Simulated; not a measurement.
Computed with DFT PBE, scalar-relativistic, plane waves, PAW. Cutoff 420 eV, Γ-centred meshes of about 0.25 Å⁻¹ or finer for metals and 0.3 Å⁻¹ for insulators (2π included), Gaussian smearing. No spin polarisation. Cell and atoms relax within the symmetry of the start, first on a coarse mesh.

One candidate of a structure search for GaSb was a random cell (I4mm), with a guessed size:

```
Ga Sb
1.0
    -2.16199    2.16199    3.07004
     2.16199   -2.16199    3.07004
     2.16199    2.16199   -3.07004
Ga Sb
1 1
Direct
  0.28248 0.28248 0.00000
  0.82049 0.82049 0.00000
```

Problem. Where does the relaxation end?

Solution. It goes from I4mm at 28.7 Å³/atom to I4mm at 26.4 Å³/atom. Conventional cell: a = 3.874 Å, c = 7.035 Å. Ga is surrounded by 5 Sb at 2.72–2.85 Å; Sb is surrounded by 5 Ga at 2.72–2.85 Å.

```cif
data_structure
_symmetry_space_group_name_H-M 'I4mm'
_symmetry_Int_Tables_number 107
_cell_length_a 3.8735
_cell_length_b 3.8735
_cell_length_c 7.0351
_cell_angle_alpha 90.000
_cell_angle_beta 90.000
_cell_angle_gamma 90.000
_cell_volume 105.56
loop_
_atom_site_label
_atom_site_type_symbol
_atom_site_symmetry_multiplicity
_atom_site_Wyckoff_symbol
_atom_site_fract_x
_atom_site_fract_y
_atom_site_fract_z
_atom_site_occupancy
Ga1 Ga 2 a 0.00000 0.00000 0.24475 1
Sb1 Sb 2 a 0.50000 0.50000 0.35823 1
```

Problem. How far does this end lie above the lowest GaSb cell of the search, and what is that cell?

Solution. It lies 196 meV/atom above the lowest cell, into which a cell as deposited in COD also relaxes. That cell is of the zinc blende type. Space group F-43m (No. 216), cubic, a = 6.216 Å. Around Ga lie 4 Sb at 2.69 Å; Sb is surrounded by 4 Ga at 2.69 Å. Counting Sb atoms around Ga (those within 1.25 times the shortest such distance or 1.15 times the sum of covalent radii), the guess's end has Ga 5 and the lowest cell has Ga 4. The lowest cell has 30.0 Å³/atom and no gap on its mesh; the guess's end has none either.

These runs have no spin–orbit coupling, which can matter for Sb. The zero gap of F-43m may come from the functional, which often closes small gaps. The guess's end is held by its symmetry and can be a saddle point. Forms with larger cells weren't tried and may lie lower. Some candidate types were left out of the draw beforehand, so a known form may be missing.

Timing: 5 of the runs behind this (PBE cell relaxation; inputs of 2 atoms) needed 19 to 74 s of wall time each (median 41 s), on one thread of Intel Xeon 6975P-C (Granite Rapids). Launch command: `dft run input.yaml --threads 1 --pin off --max-ram 2560MiB --backend cpu --events-out ev --progress --plain --runs-dir out`. The hosts were shared with other jobs. The program was a development build.
